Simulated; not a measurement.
# CdTe: from supercell energies to defect levels (Au on the Cd site)

Method: DFT PBEsol, scalar-relativistic, plane waves, PAW. Settings: 420 eV cutoff, 2×2×2 k-mesh, shifted by half a step, Gaussian smearing of 0.01 eV, collinear spin in charge 0 alone.

Host crystal, relaxed:

```xyz
2
Lattice="0.0000 3.2455 3.2455 3.2455 0.0000 3.2455 3.2455 3.2455 0.0000" Properties=species:S:1:pos:R:3 pbc="T T T"
Cd    0.0000    0.0000    0.0000
Te    4.8683    4.8683    4.8683
```

The Au on the Cd site was set at (0.000, 0.000, 0.000) of the host cell, in a supercell of 32 sites (1094 Å³), relaxed at fixed cell in each charge q, from a start with the atoms near it displaced at random. The host's Kohn–Sham gap is 0.65 eV and its static dielectric constant 12.0 (mean). For each charge: the supercell's free energy over the neutral one with q electrons exchanged at the valence band top, F(q) − F(0) + qE_v; the image-charge term; and the term that aligns the potential far from the defect with the host's.

Spin-orbit coupling is left out, which matters for the bands and energies of heavy elements.

| q | F(q) − F(0) + qE_v (eV) | image charge (eV) | alignment (eV) |
| --- | --- | --- | --- |
| 0 | 0.000 | 0.000 | 0.000 |
| -1 | -0.006 | 0.169 | -0.019 |

Task: Add the terms and find the levels between neighbouring charges, ε(q/q′) = [A(q′) − A(q)]/(q − q′), with and without the two corrections.

Result: A(q): 0.000 eV for 0, 0.144 eV for -1.
```
 level corrected (eV over E_v) uncorrected (eV)
(0/-1)                     0.14             -0.01
```

As a check, a point charge in a simple cubic cell of this volume has q²αe²/(2εL) = 0.166 q² eV (e² = 14.40 eV Å, α = 2.837, L = 10.30 Å); the shape of the real cell can change it somewhat. The term grows as q², so it pushes donor levels down and acceptor levels up. The program doubts the alignment for q = -1, so levels beside it are uncertain by about that term.

Task: Which of these charges is lowest with the Fermi level at the valence band top, at mid-gap and at the conduction band bottom?

Result: The line A(q) + qE_F that lies lowest gives the charge: 0 at E_F = 0.00 eV, -1 at E_F = 0.32 eV, -1 at E_F = 0.65 eV. In charge 0 the cell has partly filled levels, from a carrier spread over the host's bands, a defect level that the small cell broadens into a band, or a degenerate defect level, so the levels beside it are doubtful. Charges beyond those computed could lie lower near the band edges.

Task: The neutral defect forms at 1.59 eV with atoms taken from and returned to the elements. What are the formation energies at those three Fermi levels, and what share of sites would hold the defect at 1200 K with E_F at mid-gap, if the host still stood at that temperature?

Result: E_f = E_f(0) + A(q) + qE_F = 1.59, 1.42, 1.09 eV. In the dilute limit the share is exp(−E_f/k_BT) = exp(−1.415/0.1034) = 1.1×10⁻⁶, leaving out degeneracy and vibrational entropy. Both elements stand at their elemental potentials, a limit that the host or competing compounds often put out of reach. The small cell and the narrow Kohn–Sham gap leave errors of tenths of an eV or more, which change the share by orders of magnitude.

Cost: 3 runs of about 36 core-minutes in all, on AMD EPYC 9R45 (Zen 5) (shared hosts).